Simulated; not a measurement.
# ¹¹B fingerprints of the forms of ZnB2H8

Method: Kohn–Sham DFT, r2SCAN, plane waves and PAW, scalar-relativistic, 500 eV cutoff. Q(¹¹B) = 40.59 mb, I = 3/2. The cells come from the Materials Project (computed, not necessarily observed phases), with the atoms as given. Spin–orbit coupling is left out.

(1) Rank the structures by their largest ¹¹B |C_Q|, smallest first.
A.
ZnB2H8
```cif
data_ZnB2H8
_symmetry_space_group_name_H-M 'I4_122'
_symmetry_Int_Tables_number 98
_cell_length_a 6.9028
_cell_length_b 6.9028
_cell_length_c 11.9723
_cell_angle_alpha 90.000
_cell_angle_beta 90.000
_cell_angle_gamma 90.000
loop_
_atom_site_label
_atom_site_type_symbol
_atom_site_symmetry_multiplicity
_atom_site_Wyckoff_symbol
_atom_site_fract_x
_atom_site_fract_y
_atom_site_fract_z
Zn Zn 4 a 0.0000 0.5000 0.2500
B B 8 f 0.7500 0.4392 0.3750
H7 H 16 g 0.2494 0.4496 0.4555
H15 H 16 g 0.3904 0.6629 0.3614
```
B.
ZnB2H8
Space group Pmc2_1 (No. 26); a = 4.2036, b = 5.6188, c = 8.0022 Å.

```
site  Wyckoff  site symmetry       x       y       z
  Zn       2a            m..  0.0000  0.3015  0.0102
  B3       2b            m..  0.5000  0.8959  0.4725
  B4       2a            m..  0.0000  0.5356  0.2464
  H7       2b            m..  0.5000  0.3080  0.9216
  H8       4c              1  0.7234  0.0645  0.0707
  H9       4c              1  0.7525  0.4806  0.1778
 H10       2a            m..  0.0000  0.2487  0.7538
 H11       2a            m..  0.0000  0.4239  0.3796
 H15       2b            m..  0.5000  0.0350  0.3599
```

## Answers

(1) A (0.912 MHz), B (1.11 MHz).

Run times: of two timed runs behind this (inputs of 22 atoms), the shorter took 56 s of wall time and the longer 1.9 min, on one thread of Arm Neoverse V1 or Intel Xeon Platinum 8375C (Ice Lake). Launch command: `dft run input.yaml --threads 1 --pin off --max-ram 2560MiB --backend cpu --events-out ev --progress --plain --runs-dir out`. The hosts were shared, so the times are rough. The program was a development build.
